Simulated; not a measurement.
**Stress against strain in YAs**

```yaml
crystal:
  lattice:
    - [0.00000, 2.89300, 2.89300]
    - [2.89300, 0.00000, 2.89300]
    - [2.89300, 2.89300, 0.00000]
  atoms:
    - { symbol: Y, position: [0.00000, 0.00000, 0.00000] }
    - { symbol: As, position: [0.50000, 0.50000, 0.50000] }
```

Atom numbers follow the list: Y1, As2.

The cell is COD entry 9008767, as deposited and not checked against the literature; nothing was relaxed.

Method: DFT, PBEsol, all-electron LAPW, scalar-relativistic.

Sampling and basis: a Γ-centred 12×12×12 k mesh, Fermi–Dirac smearing of 0.05 eV, basis error target 0.25 meV/atom, no spin polarisation.

The strain is applied along the Cartesian axes of the cell as listed (the other components stay zero). Fractional coordinates are held (clamped ions).

σ is the change of stress from the unstrained cell, whose pressure is -1.56 GPa (positive in compression); in σ tension is positive, so slopes are stress–strain coefficients at that pressure. In a metal the k mesh adds noise.

Only quantities that a quadratic follows smoothly over the whole series are listed; rougher ones are left out.

| εzz | σzz (GPa) | σxx (GPa) |
| --- | --- | --- |
| -0.0200 | -4.15 | -0.46 |
| 0.0000 | 0.00 | 0.00 |
| 0.0100 | 1.72 | 0.23 |
| 0.0200 | 3.23 | 0.45 |

Problem. Fit the series and read off the stiffness at zero strain.

Solution. Least-squares fits y = p0 + p1 x + p2 x² to the rows give σzz (GPa): p1 = 184, p2 = -1100; σxx (GPa): p1 = 22.8, p2 = -16. So C11 = 184 GPa and C12 = 23 GPa, which gives B = (C11 + 2 C12)/3 = 77 GPa.

Problem. One run, at εzz = -0.0100, is withheld. Predict its row.

Solution. The fits give -1.96, -0.23; the run gave -1.95, -0.23.

Timing: 5 timed runs behind this (inputs of 2 atoms) took 41 to 62 s of wall time each (median 48 s), on one thread of Arm Neoverse V1. Launch command: `dft run input.yaml --threads 1 --pin off --max-ram 3072MiB --backend cpu --events-out ev --progress --plain --runs-dir out`. The hosts were shared, and the program was a development build.
